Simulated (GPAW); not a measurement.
Li: relaxation of cell and atoms with revPBE+D3(BJ)

The system is Li.

```
Li
1.0
    -1.75465    1.75465    1.75465
     1.75465   -1.75465    1.75465
     1.75465    1.75465   -1.75465
Li
1
Direct
  0.00000 0.00000 0.00000
```

```json
{
 "Program": "GPAW 26.7.0",
 "Task": "relaxation of cell and atoms",
 "Functional": "revPBE",
 "Dispersion": "D3(BJ)",
 "Potentials or basis": "the program's PAW data sets (release 1.2.1) made for this functional",
 "Cutoff": "800 eV",
 "Basis": "pw",
 "k mesh": "11 × 11 × 11",
 "Occupations": "fermi-dirac, width 0.05 eV",
 "Spin": "no spin polarisation",
 "Maxiter": "150",
 "Optimizer": "FIRE",
 "Fmax": "0.01 eV/Å",
 "Max steps": "100",
 "Convergence": "density=1e-05 forces=0.0001"
}
```

| Item | Value |
| --- | --- |
| Relaxed volume | 17.44 Å³/atom |
| Relaxed cell | a = 2.830 Å, b = 2.830 Å, c = 2.830 Å, α = 109.47°, β = 109.47°, γ = 109.47° |
| Space group after relaxing (to 0.05 Å) | Im-3m (No. 229) |
| Energy gained by relaxing | 36.1 meV/atom |
| Ionic steps | 18 |
| Pressure after relaxing | 0.1 GPa |
| Band gap on the k mesh | none (metal or under the smearing width) |
| Dispersion energy per atom | -0.382 eV |

Step by step:
| step | energy change (eV) | largest force (eV/Å) | pressure (GPa) | volume (Å³) |
| --- | --- | --- | --- | --- |
| 1 | 0.0000 | 0.0000 | -2.44 | 21.61 |
| 2 | -0.0032 | 0.0000 | -2.37 | 21.40 |
| 3 | -0.0091 | 0.0000 | -2.20 | 20.99 |
| 4 | -0.0166 | 0.0000 | -1.95 | 20.41 |
| 5 | -0.0244 | 0.0000 | -1.58 | 19.69 |
| 6 | -0.0311 | 0.0000 | -1.10 | 18.90 |
| 7 | -0.0353 | 0.0000 | -0.48 | 18.06 |
| 8 | -0.0359 | 0.0000 | 0.27 | 17.24 |
| 9 | -0.0359 | 0.0000 | 0.27 | 17.24 |
| 10 | -0.0359 | 0.0000 | 0.26 | 17.25 |
| 11 | -0.0359 | 0.0000 | 0.25 | 17.26 |
| 12 | -0.0359 | 0.0000 | 0.23 | 17.27 |
| 13 | -0.0359 | 0.0000 | 0.22 | 17.29 |
| 14 | -0.0360 | 0.0000 | 0.20 | 17.31 |
| 15 | -0.0360 | 0.0000 | 0.17 | 17.34 |
| 16 | -0.0360 | 0.0000 | 0.14 | 17.36 |
| 17 | -0.0360 | 0.0000 | 0.11 | 17.40 |
| 18 | -0.0361 | 0.0000 | 0.07 | 17.44 |

Final structure:
```
Li
1.0
    -1.63370    1.63370    1.63370
     1.63370   -1.63370    1.63370
     1.63370    1.63370   -1.63370
Li
1
Direct
  0.00000 0.00000 0.00000
```

Levels at points of the mesh, in eV from the Fermi level:
```
           k point  band 1  band 2
(0.00, 0.00, 0.00)   -3.80   16.63
```

It took 58 s on 1 thread of Arm Neoverse V1, with other jobs on the host, peak memory 0.19 GiB.

The cell as given is a measured one (21.61 Å³/atom); revPBE+D3(BJ) puts the equilibrium volume -19.3 % from it, thermal expansion not counted.

Caveat: the real-space grid changes only in steps as the cell moves; the volume moved by over 15 % at a fixed basis, so the end points are rough; the volume moved by -19 % from the deposited cell, more than functionals usually miss; pairwise dispersion overbinds metals, which lowers pressure and volume.
